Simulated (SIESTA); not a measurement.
Crystal: ZrO2.

```
Zr O
1.0
     5.14870    0.00000    0.00000
     0.00000    5.20230    0.00000
    -0.84776    0.00000    5.25516
Zr O
4 8
Direct
  0.27620 0.46030 0.70900
  0.72380 0.96030 0.79100
  0.72380 0.53970 0.29100
  0.27620 0.03970 0.20900
  0.06940 0.16850 0.84630
  0.93060 0.66850 0.65370
  0.93060 0.83150 0.15370
  0.06940 0.33150 0.34630
  0.44900 0.74410 0.97920
  0.55100 0.24410 0.52080
  0.55100 0.25590 0.02080
  0.44900 0.75590 0.47920
```

Base run:

| Property | Result |
| --- | --- |
| Program | SIESTA 5.4.2 |
| Functional | revPBE |
| Potentials or basis | PseudoDojo 0.4 standard (PBE files) |
| Basis | DZP (energy shift 0.003 Ry; two zetas on semicore shells) |
| Grid cutoff | 800 Ry |
| Energy shift | 0.003 Ry |
| k mesh | 4 × 4 × 4 |
| Occupations | fermi-dirac, width 0.05 eV |
| Spin | no spin polarisation |

Its results: band gap on the k mesh 3.50 eV, indirect (least direct gap 3.58 eV); pressure 13.0 GPa; largest force 0.348 eV/Å.

Question: The run is repeated on the same cell with these changes: functional from revPBE to RPBE. What comes out?

Answer: Band gap on the k mesh 3.51 eV, indirect (least direct gap 3.59 eV); pressure 14.1 GPa; largest force 0.352 eV/Å.

Caveats: the potentials were made for another functional, which shifts forces and pressure; the basis of atomic orbitals isn't converged, which shifts pressures, moduli and gaps.

A k mesh can miss the band edges.

Wall time of the runs with 12 atoms in the input: RPBE single point, 3.2 min; revPBE single point, 3.4 min. They ran on one thread of Intel Xeon 6975P-C (Granite Rapids). This isn't a like-for-like benchmark. The hosts were shared with other jobs, which can slow a run.
